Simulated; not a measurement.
Clean, relaxed (001) surface of Si2W, space group I4/mmm (No. 139) (top face towards +c; atoms held fixed, by place in the list: 1, 2, 3):

```
CELL_PARAMETERS angstrom
3.20250 0.00000 0.00000
0.00000 3.20250 0.00000
0.00000 0.00000 23.49489
ATOMIC_POSITIONS crystal
Si 0.00000 0.00000 0.36178
W 0.50000 0.50000 0.41684
Si 0.00000 0.00000 0.47189
Si 0.50000 0.50000 0.52567
W 0.00000 0.00000 0.58039
Si 0.50000 0.50000 0.63389
```

Level of theory: DFT PBEsol, scalar-relativistic, plane waves, PAW. Settings: cutoff 420 eV, Γ-centred mesh 9×9×1 on the computed 6-atom cell, Gaussian smearing of 0.10 eV; no spin polarisation. A dipole correction removes the field between periodic images along c.

With the adsorbate the run is spin-polarised, so any moments that the slab's own atoms take up count into E_ads.

Ni (atom) is put at the bridge (Si-Si) at (0.00, 0.50) site, one adsorbate per 10.3 Å², and relaxed. E_ads counts from the clean slab and the free adsorbate (spin-polarised where it has unpaired electrons); negative means bound. Heights count from the highest slab atom after relaxation. Bonded neighbours lie within 1.25 times the sum of covalent radii (1.35 for H) and, on that scale, within 12 % of the closest. With the adsorbate the cell is lengthened along c to keep the vacuum.

Q: How strongly does it bind, and where does its anchoring atom end?

A: -5.10 eV; at (0.00, 0.50), 2 bonded neighbours (Si).

Q: How high does its anchoring atom sit over the highest slab atom, and what is the shortest contact with the surface?

A: 1.40 Å; Ni–Si 2.12 Å.

Q: The clean face has a work function of 4.56 eV. How does the adsorbate change it?

A: By -0.09 eV.

Each end is the local minimum or symmetric point that its start leads to. The slab is only 6.5 Å thick, so the energies aren't converged with thickness.

Wall-clock times, where recorded: PBEsol cell relaxation (3 atoms), 1.7 min; PBEsol relaxation (4 runs, 6 to 7 atoms), 24 s to 9.5 min each; PBEsol single point, 6.1 min. They ran on one thread of various Intel Xeon processors (where recorded). Launch command of the longest: `dft run input.yaml --threads 1 --pin off --max-ram 2560MiB --backend cpu --events-out ev --progress --plain --runs-dir out`. This isn't a like-for-like benchmark. Some hosts were shared, so the times are rough. The program was a development build.
